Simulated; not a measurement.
Geometry optimisation: input, command and trajectory.

```yaml
crystal:
  lattice:
    - [-1.465389668, 1.465389668, 4.3128422586]
    - [1.465389668, -1.465389668, 4.3128422586]
    - [1.465389668, 1.465389668, -4.3128422586]
  atoms:
    - { symbol: Al, position: [0.0, 0.0, 0.0] }
    - { symbol: Cr, position: [0.31549273, 0.31549273, 0.0] }
    - { symbol: Cr, position: [0.68450727, 0.68450727, 0.0] }
basis:
  ecutwfc: 420
kpoints:
  mp_grid: { grid: [20, 20, 20] }
hamiltonian:
  xc: pbe
scf:
  occupations: { method: gaussian, width: 0.1 }
output:
  forces: true
  stress: true
  eigenvalues: true
  write_density: true
  write_potential: true
  elf: true
  volumetric_format: npy
relax:
  adjacent_minimum: "off"
  f_tol: 0.005
  max_steps: 80
  cell: { stress_tol: 0.05 }
```

```bash
dft run input.yaml --threads 1 --pin off --max-ram 2560MiB --backend cpu --events-out ev --progress --plain --runs-dir out
```

These are results of DFT PBE, scalar-relativistic, plane waves, PAW, not measurements.

Of 5 frames 5 are shown, positions in Å and forces in eV/Å; the SCF threshold varies from step to step. Steps run on the plane waves of an earlier cell, with a Pulay correction in the pressure. The basis is chosen afresh for the last frame, the zero of the energies, and at times for earlier ones too; energy and pressure step there, also at an unchanged geometry.

```xyz
3
Lattice="-1.4654 1.4654 4.3128 1.4654 -1.4654 4.3128 1.4654 1.4654 -4.3128" Properties=species:S:1:pos:R:3:forces:R:3 pbc="T T T" step=1 free_energy_over_end_meV_per_atom=3.12 pressure_GPa=3.94
Al    0.0000    0.0000    0.0000    0.0000    0.0000    0.0000
Cr    0.0000    0.0000    2.7213    0.0000    0.0000    0.0649
Cr    0.0000    0.0000    5.9043    0.0000    0.0000   -0.0649
3
Lattice="-1.4757 1.4757 4.3246 1.4757 -1.4757 4.3246 1.4757 1.4757 -4.3246" Properties=species:S:1:pos:R:3:forces:R:3 pbc="T T T" step=2 free_energy_over_end_meV_per_atom=0.30 pressure_GPa=0.67
Al    0.0000    0.0000    0.0000    0.0000    0.0000    0.0000
Cr    0.0000    0.0000    2.7255    0.0000    0.0000    0.1027
Cr    0.0000    0.0000    5.9237    0.0000    0.0000   -0.1027
3
Lattice="-1.4772 1.4772 4.3278 1.4772 -1.4772 4.3278 1.4772 1.4772 -4.3278" Properties=species:S:1:pos:R:3:forces:R:3 pbc="T T T" step=3 free_energy_over_end_meV_per_atom=0.13 pressure_GPa=-0.01
Al    0.0000    0.0000    0.0000    0.0000    0.0000    0.0000
Cr    0.0000    0.0000    2.7307    0.0000    0.0000   -0.0004
Cr    0.0000    0.0000    5.9249    0.0000    0.0000    0.0004
3
Lattice="-1.4776 1.4776 4.3253 1.4776 -1.4776 4.3253 1.4776 1.4776 -4.3253" Properties=species:S:1:pos:R:3:forces:R:3 pbc="T T T" step=4 free_energy_over_end_meV_per_atom=0.13 pressure_GPa=-0.01
Al    0.0000    0.0000    0.0000    0.0000    0.0000    0.0000
Cr    0.0000    0.0000    2.7292    0.0000    0.0000    0.0010
Cr    0.0000    0.0000    5.9214    0.0000    0.0000   -0.0010
3
Lattice="-1.4776 1.4776 4.3253 1.4776 -1.4776 4.3253 1.4776 1.4776 -4.3253" Properties=species:S:1:pos:R:3:forces:R:3 pbc="T T T" step=5 free_energy_over_end_meV_per_atom=0.00 pressure_GPa=0.00
Al    0.0000    0.0000    0.0000    0.0000    0.0000    0.0000
Cr    0.0000    0.0000    2.7292    0.0000    0.0000    0.0008
Cr    0.0000    0.0000    5.9214    0.0000    0.0000   -0.0008
```

The run took 2.4 min on 1 thread of Arm Neoverse V2, with other jobs on the host, peak memory 0.7 GiB.

Spin polarisation was left out, and a magnetic state may lie lower.